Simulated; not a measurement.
# CdSe₂ in 7 trial structures

CdSe₂ was placed in 7 structures, taken from a database of computed structures, borrowed from other compounds or built from prototypes, and relaxed with PBEsol and then r2SCAN+rVV10, symmetry kept. Energies are static, from a final single point; gaps are the least over its mesh and special points. Computed values for non-magnetic cells; some structures come from databases, others from prototypes and may be hypothetical.

| start | ends in | volume (Å³/atom) | energy, r2SCAN+rVV10 (meV/atom) | gap, r2SCAN+rVV10 (eV) | shaken (PBEsol) |
| --- | --- | --- | --- | --- | --- |
| MoS2 type (No. 187) | P-6m2 | 26.26 | 216 | metal | falls 295 meV |
| SiO2 type (No. 122) | I-42d | 22.39 | 405 | metal | falls 268 meV |
| MgF2 type (No. 58) | Pnnm | 25.08 | 40 | 0.38 | returns (6 atoms) |
| database cell Pa-3 (12 atoms) | Pa-3 | 24.41 | 0 | 1.09 | not tested |
| MgH2 type (No. 136) | P4_2/mnm | 26.75 | 595 | metal | falls 360 meV |
| CaF2 type (No. 225) | Fm-3m | 24.32 | 485 | metal | falls 309 meV |
| PbI2 type (No. 166) | R-3m | 23.30 | 402 | metal | not tested |

Energies count from the lowest cell; the last column tells what a randomly displaced small cell does when relaxed without symmetry, which tests only the distortions that fit it.

Of the symmetric cells the lowest is the one started from database cell Pa-3 (12 atoms), which ends in Pa-3 (No. 205), 40 meV an atom below the next (MgF2 type (No. 58)). Other structures, not tried here, could lie lower.

The falls are PBEsol's, in meV an atom on the shaken cell's own mesh; a cell that falls isn't a minimum, and its place in the table may change once it distorts.

The cells in order of energy (the first three):
- database cell Pa-3 (12 atoms): Pa-3, 24.41 Å³ an atom. Around Cd lie 6 Se at 2.81 Å; around Se lie 1 Se at 2.37 Å and 3 Cd at 2.81 Å.
- MgF2 type (No. 58): Pnnm, 25.08 Å³ an atom. Cd has 6 Se at 2.81 Å; Se has 1 Se at 2.37 Å and 3 Cd at 2.81 Å.
- MoS2 type (No. 187): P-6m2, 26.26 Å³ an atom. Around Cd lie 6 Se at 2.78 Å; around Se lie 1 Se at 2.53 Å and 3 Cd at 2.78 Å.

The lowest symmetric cell:
```
Cd Se
1.0
     6.64081    0.00000    0.00000
     0.00000    6.64081    0.00000
     0.00000    0.00000    6.64081
Cd Se
4 8
Cartesian
  3.3204 3.3204 0.0000
  3.3204 0.0000 3.3204
  0.0000 3.3204 3.3204
  0.0000 0.0000 0.0000
  0.6841 5.9567 2.6363
  5.9567 2.6363 0.6841
  2.6363 0.6841 5.9567
  4.0045 4.0045 4.0045
  5.9567 0.6841 4.0045
  0.6841 4.0045 5.9567
  4.0045 5.9567 0.6841
  2.6363 2.6363 2.6363
```

The runs are scalar-relativistic, without spin-orbit coupling.

Wall time of the runs with 3 to 12 atoms in the input: r2SCAN+rVV10 single point (7 runs), 20 s to 1.8 min each; r2SCAN+rVV10 relaxation (7 runs), 38 s to 5.4 min each; PBEsol relaxation (12 runs), 20 s to 15 min each. They ran on 2 to 4 threads of various Arm Neoverse and Intel Xeon processors. Launch command of the longest: `dft run input.yaml --threads 2 --pin off --max-ram 2211MiB --backend cpu --events-out ev --progress --plain --runs-dir out`. The times give a sense of scale, and aren't a controlled comparison. The hosts were shared with other jobs. The program was a development build.
